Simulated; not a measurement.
Lattice vibrations of AlBW at Γ

The calculation used an electronic-structure code, DFT PBE, scalar-relativistic, plane waves, PAW. Plane waves to 420 eV; Γ-centred k mesh 12×12×12; Fermi-Dirac smearing of 0.15 eV. No spin polarisation. Phonons by linear response, acoustic sum rule imposed.

The cell, relaxed at this level:
```
CELL_PARAMETERS angstrom
1.61081 -6.99719 0.00000
1.61081 6.99719 0.00000
0.00000 0.00000 3.12208
ATOMIC_POSITIONS crystal
Al 0.69989 0.30011 0.25000
Al 0.30011 0.69989 0.75000
B 0.53405 0.46595 0.25000
B 0.46595 0.53405 0.75000
W 0.09008 0.90992 0.75000
W 0.90992 0.09008 0.25000
```

It was relaxed at this level from a cell as deposited in COD. In a metal, frequencies depend on the k mesh and the smearing, soft modes most. Spin–orbit coupling is left out, which matters for heavy elements.

Q: Is this structure stable against zone-centre distortions?

A: Yes, at Γ: no optical mode is imaginary. Strains and other wave vectors aren't tested by this run.

Q: List the optical modes at Γ (i marks imaginary ones).

A:
| frequency (meV) | degeneracy |
| --- | --- |
| 16.0 | 1 |
| 17.7 | 1 |
| 23.1 | 1 |
| 27.9 | 1 |
| 28.5 | 1 |
| 35.8 | 1 |
| 42.6 | 1 |
| 44.6 | 1 |
| 49.6 | 1 |
| 52.5 | 1 |
| 58.2 | 1 |
| 58.6 | 1 |
| 67.9 | 1 |
| 77.3 | 1 |
| 89.9 | 1 |

The PBE phonon run behind this took 20 min of wall time on one thread of AMD EPYC 7R43 (Zen 3), with a peak memory of 1.8 GiB. Command: `dft run input.yaml --threads 1 --pin off --max-ram 2560MiB --backend cpu --events-out ev --progress --plain --runs-dir out`. The host was shared with other jobs. The program was a development build.
